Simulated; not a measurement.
# NbCo2 (Fd-3m): settings compared

Aim: see how the results for NbCo2 move with the level of theory and the settings. Levels: revPBE, BLYP, r2SCAN. Tasks: relaxation of cell and atoms.

Program: an electronic-structure code. These are calculated values, not measurements. Logs are shortened: lines on timing, memory, paths and dates and some standing lists are left out, and cuts for length are marked.

## (1) Starting point

It takes space group Fd-3m (No. 227, cubic). The conventional cell has a = 6.774 Å, b = 6.774 Å, c = 6.774 Å, α = 90.00°, β = 90.00°, γ = 90.00°. Around Nb (site symmetry -43m) lie 12 Co at 2.81 Å and 4 Nb at 2.93 Å. Co (site symmetry -3m) is surrounded by 6 Co at 2.39 Å.

## (2) Relaxation of cell and atoms, revPBE, collinear spin, ferromagnetic start

input.yaml reads:

```yaml
crystal:
  lattice:
    - [0.0, 3.387, 3.387]
    - [3.387, 0.0, 3.387]
    - [3.387, 3.387, 0.0]
  atoms:
    - { symbol: Nb, position: [0.75, 0.75, 0.75] }
    - { symbol: Nb, position: [0.5, 0.5, 0.5] }
    - { symbol: Co, position: [0.125, 0.625, 0.125], spin: 2.0 }
    - { symbol: Co, position: [0.125, 0.125, 0.625], spin: 2.0 }
    - { symbol: Co, position: [0.625, 0.125, 0.125], spin: 2.0 }
    - { symbol: Co, position: [0.125, 0.125, 0.125], spin: 2.0 }
hamiltonian:
  xc: revpbe
  pseudopotentials: { kind: paw }
magnetization:
  spin_polarized: true
kpoints:
  mp_grid: { grid: [7, 7, 7] }
scf:
  occupations: { method: fermi_dirac, width: 0.05 }
output:
  forces: true
  stress: true
  eigenvalues: true
relax:
  f_tol: 0.01
  max_steps: 40
  cell: { stress_tol: 0.05 }
```

Potentials or basis: built-in PAW.

Started as:

```sh
$ dft run input.yaml --threads 2 --pin off --max-ram 5632MiB --backend cpu --events-out ev --progress --plain --runs-dir out
```

What it wrote:

```text
Warning: RAYON_NUM_THREADS=2 ignored (pool sized by the plan → 2); use --threads N
Engine: dft, aarch64-unknown-linux-gnu
Pseudopotentials: kind: paw
Pseudopotential: Nb, paw, valence charge 13, recommended cutoff 420 eV (normal), Nb.paw
Pseudopotential: Co, paw, valence charge 17, recommended cutoff 420 eV (normal), Co.paw
Functional definition: revPBE
  parameter kappa = 1.245
  parameter beta = 0.06672455060314922
  exchange = pbe_x(kappa = kappa, mu = beta*pi^2/3)
  correlation = pbe_c(beta = beta)
Crystal: 6 atoms, lattice volume = 77.710 Å³
Basis set: ecut = 420 eV, 1471 PW (Γ), exchange–correlation on 72×72×72 points (8 copies of the dense FFT grid, shifted against one another)
Bands: 62, of which v1, the nominal top of the filled ones, is band 47 counted from 1 (46 counted from 0)
Symmetry: 48 space group operations
Space group: Fd-3m (ITA 227), of the structure as read, at distance tolerance 4.3e-5 Å
Magnetic group: BNS 227.128 (UNI 1630), of the structure as read, at distance tolerance 4.3e-5 Å
k-points: 20 of 343
Non-local potential: Nb, projectors of the file, l = 0: 3, l = 1: 2, l = 2: 2, l = 3: 1
Non-local potential: Co, projectors of the file, l = 0: 3, l = 1: 2, l = 2: 3, l = 3: 1
PAW form: soft (Blöchl's): semilocal exchange-correlation on the pseudo side does not see the compensation charge
PAW frozen core: Nb, regenerated for the run's functional, and the local potential with it (the file was generated under x = pbe(κ = 0.804, μ = 0.2195149727645171), c = pbe(β = 0.06672455060314922))
PAW frozen core: Co, regenerated for the run's functional, and the local potential with it (the file was generated under x = pbe(κ = 0.804, μ = 0.2195149727645171), c = pbe(β = 0.06672455060314922))
PAW one-centre angular grid: Nb, 590 points (default); XC on 64 Gauss nodes
PAW one-centre angular grid: Co, 590 points (default); XC on 64 Gauss nodes
Initial density: superposition of atomic densities (chi_scale 0.1, normalization cell)
Starting moments: Σ|m| = 8 μB on 4 of 6 sites
Initial wavefunctions: pseudopotential atomic-orbital guess
Functional: x = revpbe(κ = 1.245, μ = 0.2195149727645171), c = pbe(β = 0.06672455060314922)
SCF iter   1: F=—  HF=-29633.134306 eV  |F-HF|=—  |Δ(HF+E_count)|=         —  Δρ=6.09e-2 (↑6.09e-2 ↓4.88e-2)  dr2=1.17e1  dr2_m=3.07e-1  M=5.883 μB ∫|m|=6.930 μB  β_m=0.30  ethr=3.10e-3  ⟨swp⟩=5.0  Hψ=7470  notcnv=0  defer=19
Mixer restart at iter 1: flushing history
preconditioner: auto → Kerker (q_TF=auto, 2.816 Å⁻¹)  [metal: Δε(μ)=0.014 eV  Ē_g=12.149 eV  σ=0.050 eV  W_gap=0.07  n_scr=26 (ndim 8)  ℏωp=32.1 eV  f_vac=0.000  D(μ)=7.27/eV (n_scr^D=88)]
spin=Collinear: Kerker preconditioning applied to the charge; magnetization (m = ρ↑ − ρ↓) channel mixes plain (no charge-response kernel on spin).
SCF iter   2: F=—  HF=-29631.945583 eV  |F-HF|=—  |Δ(HF+E_count)|=    1.19e0  Δρ=4.23e-2 (↑3.81e-2 ↓4.23e-2)  dr2=8.58e0  dr2_m=3.10e-1  M=5.545 μB ∫|m|=6.668 μB  β_m=0.59  ethr=3.10e-3  ⟨swp⟩=2.5  Hψ=3837  notcnv=0  defer=140
SCF iter   3: F=—  HF=-29633.510088 eV  |F-HF|=—  |Δ(HF+E_count)|=    1.56e0  Δρ=2.83e-2 (↑2.83e-2 ↓2.28e-2)  dr2=1.64e0  dr2_m=2.82e-1  M=5.066 μB ∫|m|=6.113 μB  β_m=0.79  ethr=3.10e-3  ⟨swp⟩=2.9  Hψ=4285  notcnv=0  defer=140
SCF iter   4: F=—  HF=-29633.653121 eV  |F-HF|=—  |Δ(HF+E_count)|=   1.43e-1  Δρ=2.16e-2 (↑6.52e-3 ↓2.16e-2)  dr2=2.26e-1  dr2_m=1.20e-1  M=4.498 μB ∫|m|=5.390 μB  β_m=0.90  ethr=1.75e-3  ⟨swp⟩=2.5  Hψ=4202  notcnv=0  defer=125
SCF iter   5: F=—  HF=-29634.269055 eV  |F-HF|=—  |Δ(HF+E_count)|=         —  Δρ=8.38e-2 (↑8.38e-2 ↓6.61e-2)  dr2=1.78e-1  dr2_m=3.96e0  M=2.045 μB ∫|m|=2.687 μB  β_m=1.00  ethr=2.41e-4  ⟨swp⟩=2.3  Hψ=4532  notcnv=0  defer=125
[... 56 lines left out ...]
an SCF from ferrimagnetic starting moments (0.00, 0.00, 2.00, -2.00, 2.00, 2.00 Bohr magnetons, atom by atom) was not made, so that it is not known whether that order lies lower: the deck asks for what bars it, or types moments that do (magnetization.spin_polarized, in the input reference, names some of the keys), or the run goes by scf.lower_state_search: light, the default, which as a rule tries one only behind a close that has lost an order of both signs, or on which an open d or half-filled 4f shell of a PAW file has lost a moment that was set nearer to Hund's than to what is left; or, under a Hubbard U, one that names an f shell that the input leaves bare beside given moments, or a larger moment for a shell of low spin that is given one. standard, with a start from the atoms, tries one behind each close (in a relaxation, ahead of its steps or at their end). To set out from that order, type those moments (crystal.atoms[].spin; where shells were raised to Hund's moment, beside crystal.symmetry.detect: false) under scf.lower_state_search: light. The bands of the close that named these starting moments, or of the one ahead of a search that led to it (under cold or Methfessel-Paxton smearing those of the Gaussian ahead of it) read a cost of +21.74 meV for the turn to them, carried on from a small turn (+21.74 by the pairs of d shells alone)
SCF converged after 11 iterations
Magnetization: 1.1239 μB (47.5620 up, 46.4380 down)
Absolute magnetization: 1.3949 μB (∫|ρ↑−ρ↓|, with the PAW one-centre terms)
Spin contamination: 0.0467 ħ² per cell (⟨S²⟩ above its minimum at these occupations)
Per-site moments (μB) at R_I (Å): [(-0.039208226576199205, 1.1567277489699779), (-0.039208226576199344, 1.156727748969978), (0.31278449822858917, 0.986460738835248), (0.3127844982285893, 0.986460738835248), (0.31278449822858917, 0.986460738835248), (0.3127844982285891, 0.986460738835248)]
Free energy (F): -29633.808606 eV
Harris-Foulkes:  -29633.808606 eV  (|F-HF|=1.09e-11)
Internal energy: -29633.728469 eV  (E = F + TS)
E sigma→0 (E₀):  -29633.768538 eV
Entropy (-TS):   -0.080137 eV (-13.356 meV/atom)
Fermi energy:    19.107846 eV
--- Per-component energies (eV) ---
  E_band       = -1066.221654
  E_kinetic    = 2610.628778
  E_local      = -14090.496311  (includes V_loc(G=0)·N_el)
  E_nonlocal   = 2038.078577
  E_hartree    = 5892.458851
  E_xc         = -991.671568
  E_vxc        = -1251.420031  (∫ρ·V_xc dr)
  E_paw        = -12223.825494  (= ΣΔE_a)
  E_vpaw       = -2157.931221  (= ΣTr[D̂ρ^β])
  E_aug_tail   = 0.000428  (compensation charges beyond the density's cutoff)
  E_ewald      = -12868.646129
  E_core_change = -0.255600  (= ΣΔE_core)
  E_smearing   = -0.080137  (= −TS)
  E_closure    = -0.000000  (closes the sum)
  Σ components = -29633.808606   (vs F -29633.808606, Δ=0.00e0)
--- Forces (eV/Å), atoms counted from 1 ---
  atom   1  Nb    -0.00000000    -0.00000000    -0.00000000
  atom   2  Nb     0.00000000     0.00000000     0.00000000
  atom   3  Co     0.00000000    -0.00000000    -0.00000000
  atom   4  Co     0.00000000    -0.00000000     0.00000000
  atom   5  Co     0.00000000    -0.00000000     0.00000000
  atom   6  Co     0.00000000    -0.00000000    -0.00000000
  max |Σ_I F_I| component: 1.39e-17 eV/Å
--- Stress (GPa, compression-positive) ---
       -0.020737       0.000000       0.000000
        0.000000      -0.020737       0.000000
        0.000000       0.000000      -0.020737
  P = ⅓ Tr σ = -0.0207 GPa (-0.207 kbar)
--- Band table (eV; the first three rows and the last of 40) ---
  k-point 0 ↑: bands = ["-76.2011", "-76.1409", "-76.1409", "-76.1409", "-39.7346", "-39.4824", "-39.4824", "-39.4824", "-39.3846", "-39.3846", "-39.2660", "-39.2660", "-39.2660", "-39.2442", "-39.2442", "-39.2442", "-35.9641", "-35.8050", "-12.1494", "-12.1494", "-12.1494", "-11.7685", "-11.7685", "-11.7685", "10.9780", "14.4339", "14.9060", "14.9060", "14.9060", "16.0393", "16.0393", "16.0393", "16.2361", "16.2361", "16.7527", "16.7527", "17.9571", "17.9571", "17.9571", "17.9979", "17.9979", "17.9979", "18.2011", "18.2011", "18.3034", "18.3034", "18.3034", "19.6317", "19.6317", "19.6317", "19.8015", "19.8015", "19.8015", "20.1893", "22.3502", "22.3502", "26.5292", "26.5292", "26.5292", "26.9738", "27.7284", "27.7284"]
  k-point 1 ↑: bands = ["-76.1989", "-76.1431", "-76.1409", "-76.1409", "-39.7218", "-39.4813", "-39.4770", "-39.4770", "-39.3816", "-39.3816", "-39.2808", "-39.2691", "-39.2691", "-39.2496", "-39.2496", "-39.2442", "-35.9577", "-35.8109", "-12.1573", "-12.1573", "-12.1470", "-11.7730", "-11.7601", "-11.7601", "11.2235", "14.5026", "14.8977", "14.8977", "14.9864", "15.8291", "16.0177", "16.0177", "16.2782", "16.2782", "16.8922", "16.8922", "17.5667", "17.6604", "17.6604", "18.0288", "18.0288", "18.0545", "18.2458", "18.2458", "18.2917", "18.4925", "18.4925", "18.9608", "19.5735", "19.5735", "19.6316", "19.8284", "19.8284", "21.0538", "22.2566", "22.2566", "25.0684", "26.1716", "26.1716", "27.3490", "27.9168", "27.9168"]
  k-point 2 ↑: bands = ["-76.1932", "-76.1489", "-76.1410", "-76.1410", "-39.6900", "-39.4769", "-39.4647", "-39.4647", "-39.3708", "-39.3708", "-39.3189", "-39.2859", "-39.2859", "-39.2562", "-39.2562", "-39.2442", "-35.9415", "-35.8262", "-12.1738", "-12.1738", "-12.1455", "-11.7789", "-11.7426", "-11.7426", "11.9105", "14.4993", "14.9148", "14.9148", "15.2399", "15.3965", "16.0865", "16.0865", "16.3779", "16.3779", "16.8666", "16.8666", "16.9335", "17.3488", "17.3488", "17.6059", "18.1114", "18.1114", "18.2656", "18.3017", "18.3017", "18.6283", "18.8782", "18.8782", "19.2346", "19.2346", "19.6315", "20.0128", "20.0128", "21.6892", "22.1353", "22.1353", "23.3053", "25.2228", "25.2228", "28.0192", "28.0192", "28.1681"]
  k-point 19 ↓: bands = ["-75.8023", "-75.7939", "-75.7677", "-75.7677", "-39.2064", "-39.1592", "-39.0516", "-39.0464", "-39.0177", "-39.0000", "-38.9749", "-38.9662", "-38.9277", "-38.9272", "-38.9265", "-38.9003", "-35.9187", "-35.8976", "-12.2711", "-12.2528", "-12.0311", "-11.9503", "-11.7233", "-11.7089", "13.7677", "14.1548", "14.9055", "15.1680", "15.6270", "15.9929", "16.2071", "16.3027", "16.4870", "16.5541", "16.6719", "16.7121", "17.1014", "17.1422", "17.2498", "17.4884", "17.5202", "17.7489", "18.2304", "18.2699", "18.8936", "19.0586", "19.3316", "19.3515", "19.6870", "19.7741", "20.0935", "20.3272", "20.9256", "21.4292", "21.5323", "22.0259", "22.1522", "22.1558", "25.2659", "26.8343", "29.1416", "29.1850"]
--- Relaxed structure (2 steps of the walk, 2 accepted, 1 SCFs on fresh bases) ---
  F+E_penalty+E_count = -29633.80860604 eV   max|allowed force component| = 4.857e-17 eV/Å   (the final SCF, on the basis selected at the relaxed cell)
  cell:  # Å, volume = 77.3646 Å³
    - [1.1544202262029069e-35, 3.3819785590530707, 3.3819785590530707]
    - [3.3819785590530707, 2.7492119611082165e-35, 3.3819785590530707]
    - [3.3819785590530707, 3.3819785590530707, 2.4705588030592387e-35]
  atoms:
    - { symbol: Nb, position: [0.7499999999999999, 0.7499999999999999, 0.7499999999999999] }
    - { symbol: Nb, position: [0.5, 0.5, 0.5] }
    - { symbol: Co, position: [0.125, 0.6249999999999999, 0.125] }
    - { symbol: Co, position: [0.125, 0.125, 0.6249999999999999] }
    - { symbol: Co, position: [0.6249999999999999, 0.125, 0.125] }
    - { symbol: Co, position: [0.125, 0.125, 0.125] }
```

Wall time 27 s (2 threads of Arm Neoverse V2, shared host); peak memory 0.5 GiB.

What came out:

* Free energy: -29633.8086 eV
* Relaxed volume: 12.89 Å³/atom
* Relaxed cell: a = 4.783 Å, b = 4.783 Å, c = 4.783 Å, α = 60.00°, β = 60.00°, γ = 60.00°
* Space group after relaxing (to 0.05 Å): Fd-3m (No. 227)
* Energy gained by relaxing: 0.2 meV/atom
* Ionic steps: 3
* Pressure after relaxing: 0.0 GPa
* Band gap on the k mesh: none (metal or under the smearing width)
* Net moment: 1.12 μB per cell
* Absolute moment: 1.39 μB per cell
* Site moments: Nb -0.04; Co +0.31 μB

Step by step:
```
step  energy change (eV)  largest force (eV/Å)  volume (Å³)
   1              0.0000                0.0000        77.71
   2             -0.0013                0.0000        77.36
   3             -0.0011                0.0000        77.36
```

Final structure:
```
CELL_PARAMETERS angstrom
0.00000 3.38198 3.38198
3.38198 0.00000 3.38198
3.38198 3.38198 0.00000
ATOMIC_POSITIONS crystal
Nb 0.75000 0.75000 0.75000
Nb 0.50000 0.50000 0.50000
Co 0.12500 0.62500 0.12500
Co 0.12500 0.12500 0.62500
Co 0.62500 0.12500 0.12500
Co 0.12500 0.12500 0.12500
```

Caveat: the plane-wave basis is chosen anew once the cell has moved, so the energies of steps on either side of that aren't comparable; the PAW data sets come from PBE, with cores solved anew for the run's functional, which leaves a small shift of forces and pressure.

## (3) Relaxation of cell and atoms, BLYP, collinear spin, ferromagnetic start

input.yaml: that of step 2 with these lines changed.

```diff
@@ -13,3 +13,3 @@
 hamiltonian:
-  xc: revpbe
+  xc: blyp
   pseudopotentials: { kind: paw }
```

Potentials or basis: built-in PAW.

Started as:

```sh
$ dft run input.yaml --threads 2 --pin off --max-ram 5632MiB --backend cpu --events-out ev --progress --plain --runs-dir out
```

Run time: 44 s. Hardware: 2 threads of Arm Neoverse V2, shared host; peak memory 0.5 GiB.

The run converged. Its results:

```yaml
Free_energy: -29668.1075 eV
Relaxed_volume: 13.19 Å³/atom
Relaxed_cell: a = 4.819 Å, b = 4.819 Å, c = 4.819 Å, α = 60.00°, β = 60.00°, γ = 60.00°
Space_group_after_relaxing_to_0.05_Å: Fd-3m (No. 227)
Energy_gained_by_relaxing: 3.0 meV/atom
Ionic_steps: 4
Pressure_after_relaxing: 0.0 GPa
Band_gap_on_the_k_mesh: none (metal or under the smearing width)
Net_moment: 0.00 μB per cell
Absolute_moment: 0.00 μB per cell
```

Step by step:
| step | energy change (eV) | largest force (eV/Å) | volume (Å³) |
| --- | --- | --- | --- |
| 1 | 0.0000 | 0.0000 | 77.71 |
| 2 | -0.0165 | 0.0000 | 79.17 |
| 3 | -0.0165 | 0.0000 | 79.13 |
| 4 | -0.0177 | 0.0000 | 79.13 |

Final structure:
```
CELL_PARAMETERS angstrom
0.00000 3.40756 3.40756
3.40756 0.00000 3.40756
3.40756 3.40756 0.00000
ATOMIC_POSITIONS crystal
Nb 0.75000 0.75000 0.75000
Nb 0.50000 0.50000 0.50000
Co 0.12500 0.62500 0.12500
Co 0.12500 0.12500 0.62500
Co 0.62500 0.12500 0.12500
Co 0.12500 0.12500 0.12500
```

Levels at points of the mesh, in eV from the Fermi level:
Spin up:
| k point | band 43 | band 44 | band 45 | band 46 | band 47 | band 48 | band 49 | band 50 | band 51 | band 52 |
| --- | --- | --- | --- | --- | --- | --- | --- | --- | --- | --- |
| (0.00, 0.00, 0.00) | -0.73 | -0.73 | -0.61 | -0.61 | -0.61 | 0.68 | 0.68 | 0.68 | 0.75 | 0.75 |
Spin down:
```tsv
k point	band 43	band 44	band 45	band 46	band 47	band 48	band 49	band 50	band 51	band 52
(0.00, 0.00, 0.00)	-0.73	-0.73	-0.61	-0.61	-0.61	0.68	0.68	0.68	0.75	0.75
```

Caveat: the magnetic or orbital state may not be the lowest; the starting moments collapsed, and a magnetic state may lie lower; the plane-wave basis is chosen anew once the cell has moved, so the energies of steps on either side of that aren't comparable; the PAW data sets come from PBE, with cores solved anew for the run's functional, which leaves a small shift of forces and pressure; the starting moments weren't kept.

## (4) Relaxation of cell and atoms, r2SCAN, collinear spin, ferromagnetic start

input.yaml: that of step 3 with these lines changed.

```diff
@@ -13,3 +13,3 @@
 hamiltonian:
-  xc: blyp
+  xc: r2scan
   pseudopotentials: { kind: paw }
@@ -25,2 +25,6 @@
   eigenvalues: true
+  write_density: true
+  write_potential: true
+  elf: true
+  volumetric_format: npy
 relax:
```

Started as:

```sh
$ dft run input.yaml --threads 2 --pin off --max-ram 5632MiB --backend cpu --events-out ev --progress --plain --runs-dir out
```

Run time: 62 s. Hardware: 2 threads of Arm Neoverse V2, shared host; peak memory 0.72 GiB.

It converged, with:

| Item | Value |
| --- | --- |
| Free energy | -29653.9234 eV |
| Relaxed volume | 12.98 Å³/atom |
| Relaxed cell | a = 4.794 Å, b = 4.794 Å, c = 4.794 Å, α = 60.00°, β = 60.00°, γ = 60.00° |
| Space group after relaxing (to 0.05 Å) | Fd-3m (No. 227) |
| Energy gained by relaxing | 0.0 meV/atom |
| Ionic steps | 3 |
| Pressure after relaxing | 0.0 GPa |
| Band gap on the k mesh | none (metal or under the smearing width) |
| Net moment | 6.68 μB per cell |
| Absolute moment | 7.77 μB per cell |
| Site moments | Nb +0.28; Co +1.61 μB |

The path:
| step | energy change (eV) | largest force (eV/Å) | volume (Å³) |
| --- | --- | --- | --- |
| 1 | 0.0000 | 0.0000 | 77.71 |
| 2 | -0.0001 | 0.0000 | 77.88 |
| 3 | -0.0003 | 0.0000 | 77.88 |

Final structure:
```yaml
crystal:
  lattice:
    - [0.00000, 3.38953, 3.38953]
    - [3.38953, 0.00000, 3.38953]
    - [3.38953, 3.38953, 0.00000]
  atoms:
    - { symbol: Nb, position: [0.75000, 0.75000, 0.75000] }
    - { symbol: Nb, position: [0.50000, 0.50000, 0.50000] }
    - { symbol: Co, position: [0.12500, 0.62500, 0.12500] }
    - { symbol: Co, position: [0.12500, 0.12500, 0.62500] }
    - { symbol: Co, position: [0.62500, 0.12500, 0.12500] }
    - { symbol: Co, position: [0.12500, 0.12500, 0.12500] }
```

Levels at points of the mesh, in eV from the Fermi level:
Spin up:
```tsv
k point	band 46	band 47	band 48	band 49	band 50	band 51	band 52	band 53	band 54	band 55
(0.00, 0.00, 0.00)	-1.12	-1.12	-0.85	-0.85	-0.85	0.08	0.08	0.08	0.99	3.56
```
Spin down:
```tsv
k point	band 42	band 43	band 44	band 45	band 46	band 47
(0.00, 0.00, 0.00)	-0.54	0.24	0.24	0.24	0.44	0.44
```

Caveat: the magnetic or orbital state may not be the lowest; the plane-wave basis is chosen anew once the cell has moved, so the energies of steps on either side of that aren't comparable; the PAW data sets come from PBE, with cores solved anew for the run's functional, which leaves a small shift of forces and pressure.
